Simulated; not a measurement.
Start of a relaxation, 1 HBr a cell, tilted, over a hollow Sn-Sn-Sn site (Sn, Fd-3m (No. 227), (1 1 0) face):

```xyz
14
Lattice="9.4134 0.0000 0.0000 0.0000 6.6563 0.0000 0.0000 0.0000 22.7623" Properties=species:S:1:pos:R:3 pbc="T T T"
Sn    2.3534    0.0000    8.0000
Sn    7.0601    0.0000    8.0000
Sn    4.7067    1.6641    8.0000
Sn    0.0000    1.6641    8.0000
Sn    4.7067    3.3361   10.3459
Sn    0.0000    3.3361   10.3459
Sn    7.0601    4.9842   10.3459
Sn    2.3534    4.9842   10.3459
Sn    7.0601    0.0400   12.6620
Sn    2.3534    0.0400   12.6620
Sn    0.0000    1.6240   12.6620
Sn    4.7067    1.6240   12.6620
Br    2.3534    3.3148   13.7420
H     1.3648    4.4798   13.7976
```

All numbers below come from an electronic-structure code, DFT PBE, scalar-relativistic, plane waves, PAW. Settings: cutoff 420 eV, Γ-centred mesh 2×3×1 on the computed 14-atom cell, Gaussian smearing of 0.10 eV; no spin polarisation. A dipole correction removes the field between periodic images along c.

Atoms 1, 2, 3, 4 (counted from 1) are held. The cell is fixed. Force threshold 0.04 eV/Å.

```tsv
step	E − E_final (eV)	largest force (eV/Å)
1	2.086	0.805
2	1.859	0.558
3	1.698	0.382
4	1.537	0.312
5	1.365	0.342
6	1.187	0.411
7	1.049	0.232
8	0.971	0.297
9	0.918	0.108
10	0.866	0.106
11	0.779	0.187
12	0.660	0.178
13	0.573	0.157
14	0.524	0.196
15	0.469	0.117
16	0.419	0.068
17	0.376	0.109
18	0.308	0.101
19	0.234	0.103
20	0.160	0.123
21	0.098	0.139
22	0.047	0.160
23	0.015	0.076
24	0.007	0.076
25	0.003	0.032
26	0.001	0.017
27	0.000	0.009
28	0.000	0.022
```

Q: What is the final structure?

A:
```yaml
crystal:
  lattice:
    - [9.41342, 0.00000, 0.00000]
    - [0.00000, 6.65630, 0.00000]
    - [0.00000, 0.00000, 22.76231]
  atoms:
    - { symbol: Sn, position: [0.25000, 0.00000, 0.35146] }
    - { symbol: Sn, position: [0.75000, 0.00000, 0.35146] }
    - { symbol: Sn, position: [0.50000, 0.25000, 0.35146] }
    - { symbol: Sn, position: [0.00000, 0.25000, 0.35146] }
    - { symbol: Sn, position: [0.41011, 0.63852, 0.40696] }
    - { symbol: Sn, position: [0.91109, 0.63977, 0.40624] }
    - { symbol: Sn, position: [0.65555, 0.79258, 0.47185] }
    - { symbol: Sn, position: [0.15516, 0.79634, 0.47148] }
    - { symbol: Sn, position: [0.60709, 0.14061, 0.54806] }
    - { symbol: Sn, position: [0.10603, 0.15173, 0.54597] }
    - { symbol: Sn, position: [0.85379, 0.22928, 0.46958] }
    - { symbol: Sn, position: [0.35817, 0.22520, 0.46994] }
    - { symbol: Br, position: [0.24086, 0.66829, 0.65046] }
    - { symbol: H, position: [0.19160, 0.81273, 0.60654] }
```

The end is the local minimum or symmetric point that this start leads to. Slab atoms move by up to 2.4 Å, so the face has restacked or been rebuilt, and the fall in energy includes that. The slab is only 4.7 Å thick, so the energy isn't converged with thickness.

Cost: 1 run of about 16 core-minutes, on Intel Xeon 6975P-C (Granite Rapids) (shared hosts).